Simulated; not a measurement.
# InP (P6_3mc): further runs

Aim: see how the results for InP move with the level of theory and the settings. Levels: r2SCAN+rVV10, PBE. Tasks: relaxation of cell and atoms, single point.

All numbers are computed with an electronic-structure code; they aren't measurements. Logs are shortened: lines on timing, memory, paths and dates and some standing lists are left out, and cuts for length are marked.

## (1) Starting point

The structure is hexagonal, space group P6_3mc (No. 186). Conventional cell: a = 4.168 Å, b = 4.168 Å, c = 6.840 Å, α = 90.00°, β = 90.00°, γ = 120.00°. Around In (site symmetry 3m) lie 4 P at 2.55 to 2.56 Å. P (site symmetry 3m) has 4 In at 2.55 to 2.56 Å as nearest neighbours.

Measurements of this composition are mostly on another form, of space group No. 216.

## (2) Relaxation of cell and atoms, r2SCAN+rVV10

Contents of input.yaml:

```yaml
crystal:
  lattice:
    - [4.1681106533, 0.0, 0.0]
    - [-2.0840553266, 3.6096897115, 0.0]
    - [0.0, 0.0, 6.83999007]
  atoms:
    - { symbol: In, position: [0.3333333333, 0.6666666667, 0.00019625] }
    - { symbol: In, position: [0.6666666667, 0.3333333333, 0.50019625] }
    - { symbol: P, position: [0.3333333333, 0.6666666667, 0.37480475] }
    - { symbol: P, position: [0.6666666667, 0.3333333333, 0.87480475] }
hamiltonian:
  xc: r2scan
  pseudopotentials: { kind: paw }
  dispersion: rvv10
kpoints:
  mp_grid: { grid: [7, 7, 4] }
scf:
  occupations: { method: fermi_dirac, width: 0.05 }
output:
  forces: true
  stress: true
relax:
  f_tol: 0.01
  max_steps: 40
  cell: { stress_tol: 0.05 }
```

Potentials or basis: built-in PAW.

The run is started by

```console
$ dft run input.yaml --threads 2 --pin off --max-ram 5120MiB --backend cpu --events-out ev --progress --plain --runs-dir out
```

Standard output:

```text
Warning: RAYON_NUM_THREADS=2 ignored (pool sized by the plan → 2); use --threads N
Engine: dft, x86_64-unknown-linux-gnu
Pseudopotentials: kind: paw
Pseudopotential: In, paw, valence charge 13, recommended cutoff 500 eV (meta_gga), In.paw
Pseudopotential: P, paw, valence charge 5, recommended cutoff 500 eV (meta_gga), P.paw
Functional definition: r2SCAN+rVV10
  parameter k0 = 0.174
  parameter k1 = 0.065
  parameter a1 = 4.9479
  exchange = r2scan_x(k0 = k0, k1 = k1, a1 = a1)
  correlation = r2scan_c + rvv10(11.95, 0.0093)
Crystal: 4 atoms, lattice volume = 102.912 Å³
Basis set: ecut = 500 eV, 2623 PW (Γ), exchange–correlation on 144×144×240 points (64 copies of the dense FFT grid, shifted against one another)
Bands: 22, of which v1, the nominal top of the filled ones, is band 18 counted from 1 (17 counted from 0)
Symmetry: 12 space group operations
Space group: P63mc (ITA 186), of the structure as read, at distance tolerance 4.7e-5 Å
k-points: 24 of 196 (time reversal used)
Non-local potential: In, projectors of the file, l = 0: 2, l = 1: 2, l = 2: 2, l = 3: 2
Non-local potential: P, projectors of the file, l = 0: 2, l = 1: 2, l = 2: 2
PAW form: soft (Blöchl's): semilocal exchange-correlation on the pseudo side does not see the compensation charge
rVV10 density: all electrons in the spheres
PAW frozen core: In, regenerated for the run's functional (the file was generated under x = pbe(κ = 0.804, μ = 0.2195149727645171), c = pbe(β = 0.06672455060314922))
PAW frozen core: P, regenerated for the run's functional (the file was generated under x = pbe(κ = 0.804, μ = 0.2195149727645171), c = pbe(β = 0.06672455060314922))
PAW one-centre angular grid: In, 590 points (default); XC on 289 of its mesh's 2783 points in the sphere
PAW one-centre angular grid: P, 302 points (default); XC on 160 Gauss nodes
Initial density: superposition of atomic densities (neutral atoms: chi_scale 0, normalization atom), corrected by the library's trained network
Initial wavefunctions: pseudopotential atomic-orbital guess
Functional: x = r2scan, c = r2scan + rvv10(b = 11.95, C = 0.0093); τ floored in thin density (d = 2e-4 eV/Å³)
SCF iter   1: F=—  HF=-12738.598871 eV  |F-HF|=—  |Δ(HF+E_count)|=         —  Δρ=6.77e-3  dr2=4.11e-2  dr2_τ=2.02e-2  ethr=1.77e-3  ⟨swp⟩=6.8  Hψ=2886  notcnv=0
preconditioner: auto → Resta (q_TF=auto, 2.290 Å⁻¹)  ε∞=3.5  [insulator: Δε(μ)=1.013 eV  Ē_g=13.942 eV  σ=0.050 eV  W_gap=1.00  n_scr=22 (ndim 8)  ℏωp=22.0 eV  f_vac=0.033  D(μ)=0.00/eV (n_scr^D=0)  ε∞_Penn≈3.5]
SCF iter   2: F=—  HF=-12738.609618 eV  |F-HF|=—  |Δ(HF+E_count)|=   1.07e-2  Δρ=2.49e-3  dr2=4.82e-3  dr2_τ=2.25e-4  ethr=1.14e-4  ⟨swp⟩=2.5  Hψ=1258  notcnv=0
SCF iter   3: F=—  HF=-12738.609573 eV  |F-HF|=—  |Δ(HF+E_count)|=   4.54e-5  Δρ=9.44e-4  dr2=8.39e-4  dr2_τ=1.92e-5  ethr=1.34e-5  ⟨swp⟩=2.2  Hψ=646  notcnv=0
SCF iter   4: F=—  HF=-12738.609657 eV  |F-HF|=—  |Δ(HF+E_count)|=   8.42e-5  Δρ=1.37e-4  dr2=2.69e-5  dr2_τ=6.39e-7  ethr=2.33e-6  ⟨swp⟩=2.7  Hψ=739  notcnv=0
SCF iter   5: F=—  HF=-12738.609657 eV  |F-HF|=—  |Δ(HF+E_count)|=   1.46e-7  Δρ=2.40e-5  dr2=5.70e-7  dr2_τ=2.06e-8  ethr=7.49e-8  ⟨swp⟩=2.0  Hψ=949  notcnv=0
SCF iter   6: F=-12738.609657 eV  HF=-12738.609657 eV  |F-HF|=1.71e-8  |Δ(HF+E_count)|=   4.42e-8  Δρ=5.68e-6  dr2=4.43e-8  dr2_τ=3.07e-9  ethr=2.78e-10  ⟨swp⟩=5.5  Hψ=2087  notcnv=0
SCF 1 converged in 6 iterations: F = -12738.609657 eV  dr2 = 4.43e-8
relax step   1: F+E_penalty+E_count = -12738.60965654 eV  Δ(F+E_penalty+E_count) = +0.000e0 eV  max|allowed force component| = 3.713e-3 eV/Å  Δτ_max = 0.0000 Å  P = -0.656 GPa  Ω = 102.912 Å³  (6 SCF iters, dr2 threshold 1.00e-7 eV, accepted)
Crystal: 4 atoms, lattice volume = 101.625 Å³
Basis set: ecut = 500 eV, 2563 PW (Γ), exchange–correlation on 144×144×240 points (64 copies of the dense FFT grid, shifted against one another)
rVV10 density: all electrons in the spheres
Initial density: handed on by an earlier stage of this run
Initial wavefunctions: those handed on with the density
iter 1 solved again at ethr=4.89e-7 eV; its pass at ethr=3.10e-3 eV (dr2=1.76e-4 eV) is discarded
SCF iter   1: F=—  HF=-12738.606675 eV  |F-HF|=—  |Δ(HF+E_count)|=         —  Δρ=3.89e-4  dr2=2.47e-4  dr2_τ=1.70e-3  ethr=4.89e-7  ⟨swp⟩=3.5  Hψ=3548  notcnv=0
preconditioner: auto → Resta (q_TF=auto, 2.295 Å⁻¹)  ε∞=3.5  [insulator: Δε(μ)=1.134 eV  Ē_g=13.918 eV  σ=0.050 eV  W_gap=1.00  n_scr=22 (ndim 8)  ℏωp=22.1 eV  f_vac=0.023  D(μ)=0.00/eV (n_scr^D=0)  ε∞_Penn≈3.5]
SCF iter   2: F=—  HF=-12738.611650 eV  |F-HF|=—  |Δ(HF+E_count)|=   4.97e-3  Δρ=3.93e-4  dr2=2.82e-4  dr2_τ=1.82e-6  ethr=4.89e-7  ⟨swp⟩=2.7  Hψ=993  notcnv=0
SCF iter   3: F=—  HF=-12738.611593 eV  |F-HF|=—  |Δ(HF+E_count)|=   5.71e-5  Δρ=1.55e-4  dr2=3.64e-5  dr2_τ=6.54e-7  ethr=4.89e-7  ⟨swp⟩=2.0  Hψ=707  notcnv=0
SCF iter   4: F=—  HF=-12738.611594 eV  |F-HF|=—  |Δ(HF+E_count)|=   7.02e-7  Δρ=3.60e-5  dr2=1.23e-6  dr2_τ=2.74e-8  ethr=1.01e-7  ⟨swp⟩=2.0  Hψ=725  notcnv=0
SCF iter   5: F=—  HF=-12738.611594 eV  |F-HF|=—  |Δ(HF+E_count)|=   2.56e-7  Δρ=2.09e-5  dr2=7.90e-7  dr2_τ=7.98e-9  ethr=1.11e-9  ⟨swp⟩=5.2  Hψ=2076  notcnv=0
SCF iter   6: F=-12738.611594 eV  HF=-12738.611594 eV  |F-HF|=1.23e-7  |Δ(HF+E_count)|=   1.06e-7  Δρ=1.51e-5  dr2=3.11e-7  dr2_τ=2.74e-9  ethr=1.11e-9  ⟨swp⟩=3.0  Hψ=2011  notcnv=0
SCF 2 converged in 6 iterations: F = -12738.611594 eV  dr2 = 3.11e-7
relax step   2: F+E_penalty+E_count = -12738.61159397 eV  Δ(F+E_penalty+E_count) = -1.937e-3 eV  max|allowed force component| = 1.768e-4 eV/Å  Δτ_max = 0.0011 Å  P = +0.217 GPa  Ω = 101.625 Å³  energy of the carried Pulay correction = +1.194e-4 eV  (6 SCF iters, dr2 threshold 4.00e-7 eV, accepted)
Crystal: 4 atoms, lattice volume = 101.942 Å³
Basis set: ecut = 500 eV, 2587 PW (Γ), exchange–correlation on 144×144×240 points (64 copies of the dense FFT grid, shifted against one another)
rVV10 density: all electrons in the spheres
iter 1 solved again at ethr=4.16e-8 eV; its pass at ethr=3.10e-3 eV (dr2=1.50e-5 eV) is discarded
SCF iter   1: F=—  HF=-12738.611471 eV  |F-HF|=—  |Δ(HF+E_count)|=         —  Δρ=9.81e-5  dr2=1.68e-5  dr2_τ=1.03e-4  ethr=4.16e-8  ⟨swp⟩=3.4  Hψ=3402  notcnv=0
preconditioner: auto → Resta (q_TF=auto, 2.294 Å⁻¹)  ε∞=3.5  [insulator: Δε(μ)=1.133 eV  Ē_g=13.905 eV  σ=0.050 eV  W_gap=1.00  n_scr=22 (ndim 8)  ℏωp=22.1 eV  f_vac=0.026  D(μ)=0.00/eV (n_scr^D=0)  ε∞_Penn≈3.5]
SCF iter   2: F=—  HF=-12738.611780 eV  |F-HF|=—  |Δ(HF+E_count)|=   3.08e-4  Δρ=1.04e-4  dr2=1.96e-5  dr2_τ=1.04e-7  ethr=4.16e-8  ⟨swp⟩=2.2  Hψ=966  notcnv=0
SCF iter   3: F=—  HF=-12738.611775 eV  |F-HF|=—  |Δ(HF+E_count)|=   4.10e-6  Δρ=3.52e-5  dr2=1.66e-6  dr2_τ=7.42e-8  ethr=4.16e-8  ⟨swp⟩=2.0  Hψ=707  notcnv=0
SCF iter   4: F=-12738.611776 eV  HF=-12738.611776 eV  |F-HF|=1.06e-8  |Δ(HF+E_count)|=   1.68e-7  Δρ=1.14e-5  dr2=1.17e-7  dr2_τ=1.99e-9  ethr=3.42e-10  ⟨swp⟩=4.0  Hψ=2366  notcnv=0
SCF 3 converged in 4 iterations: F = -12738.611776 eV  dr2 = 1.17e-7
relax step   3: F+E_penalty+E_count = -12738.61177560 eV  Δ(F+E_penalty+E_count) = -1.816e-4 eV  max|allowed force component| = 5.067e-8 eV/Å  Δτ_max = 0.0002 Å  P = -0.004 GPa  Ω = 101.942 Å³  energy of the carried Pulay correction = +8.987e-5 eV  (4 SCF iters, dr2 threshold 1.23e-7 eV, accepted)
rVV10 density: all electrons in the spheres
Initial wavefunctions: pseudopotential atomic-orbital guess (no wavefunctions were taken with the density)
iter 1 solved again at ethr=1.14e-7 eV; its pass at ethr=3.10e-3 eV (dr2=4.11e-5 eV) is discarded
SCF iter   1: F=—  HF=-12738.611685 eV  |F-HF|=—  |Δ(HF+E_count)|=         —  Δρ=1.44e-5  dr2=1.45e-7  dr2_τ=3.99e-8  ethr=1.14e-7  ⟨swp⟩=4.1  Hψ=4618  notcnv=0
preconditioner: auto → Resta (q_TF=auto, 2.294 Å⁻¹)  ε∞=3.5  [insulator: Δε(μ)=1.130 eV  Ē_g=13.905 eV  σ=0.050 eV  W_gap=1.00  n_scr=22 (ndim 8)  ℏωp=22.1 eV  f_vac=0.026  D(μ)=0.00/eV (n_scr^D=0)  ε∞_Penn≈3.5]
SCF iter   2: F=—  HF=-12738.611688 eV  |F-HF|=—  |Δ(HF+E_count)|=   2.61e-6  Δρ=6.53e-6  dr2=3.73e-8  dr2_τ=1.96e-9  ethr=4.02e-10  ⟨swp⟩=3.0  Hψ=1030  notcnv=0
SCF iter   3: F=—  HF=-12738.611688 eV  |F-HF|=—  |Δ(HF+E_count)|=   8.79e-9  Δρ=1.67e-6  dr2=4.20e-9  dr2_τ=1.32e-10  ethr=1.04e-10  ⟨swp⟩=2.3  Hψ=715  notcnv=0
SCF iter   4: F=—  HF=-12738.611688 eV  |F-HF|=—  |Δ(HF+E_count)|=  1.86e-10  Δρ=3.95e-7  dr2=1.68e-10  dr2_τ=2.08e-11  ethr=1.17e-11  ⟨swp⟩=2.3  Hψ=768  notcnv=0
SCF iter   5: F=-12738.611688 eV  HF=-12738.611688 eV  |F-HF|=5.46e-12  |Δ(HF+E_count)|=  1.82e-11  Δρ=1.22e-7  dr2=8.72e-12  dr2_τ=5.34e-13  ethr=1.00e-12  ⟨swp⟩=5.8  Hψ=2050  notcnv=0
SCF 4 converged in 5 iterations: F = -12738.611688 eV  dr2 = 8.72e-12
relax step   4: F+E_penalty+E_count = -12738.61168769 eV  Δ(F+E_penalty+E_count) = +8.791e-5 eV  max|allowed force component| = 4.014e-6 eV/Å  Δτ_max = 0.0000 Å  P = -0.004 GPa  Ω = 101.942 Å³  stress off target by 6.24e-3 GPa  SCF on the basis re-selected at this cell (its energy is not comparable with the rows above)  (5 SCF iters)
basis re-selected at this cell: Δ(F+E_penalty+E_count) = +8.791e-5 eV, ΔP = -0.001 GPa vs the last step (what re-selecting the basis moved, of the pressure what is left beyond the Pulay correction that the steps carried, after the strain that the cell walked since its last selection, with what the two solves' SCF thresholds leave and, on support functions, any second-order correction that the steps lacked; it is no measure of the basis error at this ecutwfc). This SCF's stress stands 6.24e-3 GPa from its target on what of the cell is left free (relax.cell.stress_tol is 5.00e-2 GPa) and its largest allowed force component is 4.01e-6 eV/Å (relax.f_tol is 1.00e-2 eV/Å): within both
SCF converged after 5 iterations
Free energy (F): -12738.611688 eV
Harris-Foulkes:  -12738.611688 eV  (|F-HF|=5.46e-12)
Internal energy: -12738.611687 eV  (E = F + TS)
E sigma→0 (E₀):  -12738.611688 eV
Entropy (-TS):   -0.000000 eV (-0.000 meV/atom)
Fermi energy:    7.279311 eV
--- Per-component energies (eV) ---
  E_band       = -128.317498
  E_kinetic    = 625.734242
  E_local      = -2818.166586  (includes V_loc(G=0)·N_el)
  E_nonlocal   = 802.887355
  E_hartree    = 1113.585895
  E_xc         = -512.851919
  E_vxc        = -341.442962  (∫ρ·V_xc dr)
  E_paw        = -9522.780957  (= ΣΔE_a)
  E_vpaw       = -644.904245  (= ΣTr[D̂ρ^β])
  E_aug_tail   = 0.000016  (compensation charges beyond the density's cutoff)
  E_vtau       = 20.402775  (kinetic-family band-sum trace: ∫τ·v_τ [+ j·A + Jᵃ·Aᵃ] dr)
  E_ewald      = -2428.769140
  E_core_change = 1.749407  (= ΣΔE_core)
  E_smearing   = -0.000000  (= −TS)
  E_closure    = 0.000000  (closes the sum)
  Σ components = -12738.611688   (vs F -12738.611688, Δ=0.00e0)
--- Forces (eV/Å), atoms counted from 1 ---
  atom   1  In    -0.00000000    -0.00000000    -0.00000454
  atom   2  In     0.00000000     0.00000000    -0.00000454
  atom   3  P      0.00000000    -0.00000000     0.00000349
  atom   4  P      0.00000000     0.00000000     0.00000349
  max |Σ_I F_I| component: 2.11e-6 eV/Å
--- Stress (GPa, compression-positive) ---
       -0.003517       0.000000       0.000000
        0.000000      -0.003517      -0.000000
        0.000000      -0.000000      -0.006239
  P = ⅓ Tr σ = -0.0044 GPa (-0.044 kbar)
--- Relaxed structure (3 steps of the walk, 3 accepted, 1 SCFs on fresh bases) ---
  F+E_penalty+E_count = -12738.61168769 eV   max|allowed force component| = 4.014e-6 eV/Å   (the final SCF, on the basis selected at the relaxed cell)
  cell:  # Å, volume = 101.9419 Å³
    - [4.15372037288103, -2.8767875761612573e-11, -1.1420021956568947e-34]
    - [-2.076860186415601, 3.5972273631463274, -1.4070047274387563e-34]
    - [1.874058615066034e-34, 0.0, 6.822566203289878]
  atoms:
    - { symbol: In, position: [0.33333333333333326, 0.6666666666666665, 0.00033016300573994516] }
    - { symbol: In, position: [0.6666666666666665, 0.33333333333333326, 0.5003301630057398] }
    - { symbol: P, position: [0.33333333333333326, 0.6666666666666665, 0.37467083699426007] }
    - { symbol: P, position: [0.6666666666666665, 0.33333333333333326, 0.8746708369942601] }
```

It took 80 s on 2 threads of Intel Xeon at 2.50GHz (Skylake/Cascade Lake), shared host; peak memory 0.72 GiB.

Results:

| Quantity | Value |
| --- | --- |
| Free energy | -12738.6117 eV |
| Relaxed volume | 25.49 Å³/atom |
| Relaxed cell | a = 4.154 Å, b = 4.154 Å, c = 6.823 Å, α = 90.00°, β = 90.00°, γ = 120.00° |
| Space group after relaxing (to 0.05 Å) | P6_3mc (No. 186) |
| Energy gained by relaxing | 0.5 meV/atom |
| Ionic steps | 4 |
| Pressure after relaxing | 0.0 GPa |
| Band gap on the k mesh | 1.13 eV |

The path:
| step | energy change (eV) | largest force (eV/Å) | volume (Å³) |
| --- | --- | --- | --- |
| 1 | 0.0000 | 0.0037 | 102.91 |
| 2 | -0.0019 | 0.0002 | 101.63 |
| 3 | -0.0021 | 0.0000 | 101.94 |
| 4 | -0.0020 | 0.0000 | 101.94 |

Final structure:
```
CELL_PARAMETERS angstrom
4.15372 0.00000 0.00000
-2.07686 3.59723 0.00000
0.00000 0.00000 6.82257
ATOMIC_POSITIONS crystal
In 0.33333 0.66667 0.00033
In 0.66667 0.33333 0.50033
P 0.33333 0.66667 0.37467
P 0.66667 0.33333 0.87467
```

Caveat: odd divisions of the mesh miss points on the zone boundary, where band edges often lie, so the gap on the mesh can be too wide; the plane-wave basis is chosen anew once the cell has moved, so the energies of steps on either side of that aren't comparable; spin-orbit coupling is left out, which moves the levels of the heavy elements; the PAW data sets come from PBE, with cores solved anew for the run's functional, which leaves a small shift of forces and pressure. r2SCAN opens gaps a little over a GGA but as a rule still falls short of measured ones.

## (3) Single point, PBE

input.yaml: that of step 2 with these lines changed.

```diff
@@ -11,5 +11,4 @@
 hamiltonian:
-  xc: r2scan
+  xc: pbe
   pseudopotentials: { kind: paw }
-  dispersion: rvv10
 kpoints:
@@ -18,2 +17,4 @@
   occupations: { method: fermi_dirac, width: 0.05 }
+basis:
+  ecutwfc: "600 eV"
 output:
@@ -21,5 +22,2 @@
   stress: true
-relax:
-  f_tol: 0.01
-  max_steps: 40
-  cell: { stress_tol: 0.05 }
+  eigenvalues: true
```

Potentials or basis: built-in PAW.

The run is started by

```console
$ dft run input.yaml --threads 2 --pin off --max-ram 5120MiB --backend cpu --events-out ev --progress --plain --runs-dir out
```

It took 7.9 s on 2 threads of Intel Xeon at 2.50GHz (Skylake/Cascade Lake), shared host; peak memory 0.43 GiB.

Results (log left out):

- Free energy: -12707.9794 eV
- Pressure: 1.7 GPa
- Band gap on the k mesh: 0.66 eV, direct

Levels at points of the mesh, in eV from the valence-band top:
| k point | band 16 | band 17 | band 18 | band 19 | band 20 | band 21 |
| --- | --- | --- | --- | --- | --- | --- |
| (0.00, 0.00, 0.00) | -0.10 | 0.00 | 0.00 | 0.66 | 1.20 | 3.96 |
| (0.00, 0.00, -0.50) | -0.55 | -0.55 | -0.55 | 1.77 | 1.77 | 4.54 |

Caveat: odd divisions of the mesh miss points on the zone boundary, where band edges often lie, so the gap on the mesh can be too wide; spin-orbit coupling is left out, which moves the levels of the heavy elements.
